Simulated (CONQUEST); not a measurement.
Runs of CONQUEST 1.3 on CdTe. The structure is cubic, space group F-43m (No. 216). The conventional cell has a = 6.410 Å, b = 6.410 Å, c = 6.410 Å, α = 90.00°, β = 90.00°, γ = 90.00°. Te (site symmetry -43m) has 4 Cd at 2.78 Å as nearest neighbours. Cd (site symmetry -43m) has 4 Te at 2.78 Å as nearest neighbours. 

| potentials or basis | cell | gap on the mesh (eV) | pressure (GPa) | largest force (eV/Å) |
| --- | --- | --- | --- | --- |
| PseudoDojo NC PBE, SZP, grid cutoff 120 Ha | atoms moved at random, drawn with an rms of 0.05 Å | 1.14 | 6.4 | 0.51 |
| PseudoDojo NC PBE, DZP, grid cutoff 120 Ha | as given | (a) | 4.8 | - |
| PseudoDojo NC PBE, DZP, multi-site functions of range 12 bohr, grid cutoff 120 Ha | atoms moved at random, drawn with an rms of 0.05 Å | 0.98 | 5.4 | 0.43 |
| PseudoDojo NC PBE, DZP, grid cutoff 150 Ha | atoms moved at random, drawn with an rms of 0.05 Å | 1.02 | 5.0 | 0.43 |
| PseudoDojo NC PBE, DZP, grid cutoff 120 Ha | atoms moved at random, drawn with an rms of 0.05 Å | 1.02 | 5.0 | 0.43 |

Alike in all rows: task single point; level PBE; no spin polarisation; k mesh 6 × 6 × 4; smearing fermi-dirac 0.05 eV.

Estimate the missing entries.

(a) 1.08.

Caveats: spin-orbit coupling is left out, which moves the levels of the heavy elements; the basis of atomic orbitals isn't converged, which shifts pressures, moduli and gaps; the atomic basis is small (some runs); multi-site functions contract the basis, which raises the energy a little and makes forces and stress less exact (some runs); the box holds several primitive cells, so bands are folded and the points are those of the box's own zone (some runs).

A k mesh can miss the band edges, and the runs leave out spin-orbit coupling on Cd, Te.

Run times: 5 timed runs behind this (PBE single point) took 25 s to 1.8 min of wall time each (median 41 s), on one thread of various Intel Xeon processors. Launch command: `Conquest`. The hosts were shared, so the times are rough.
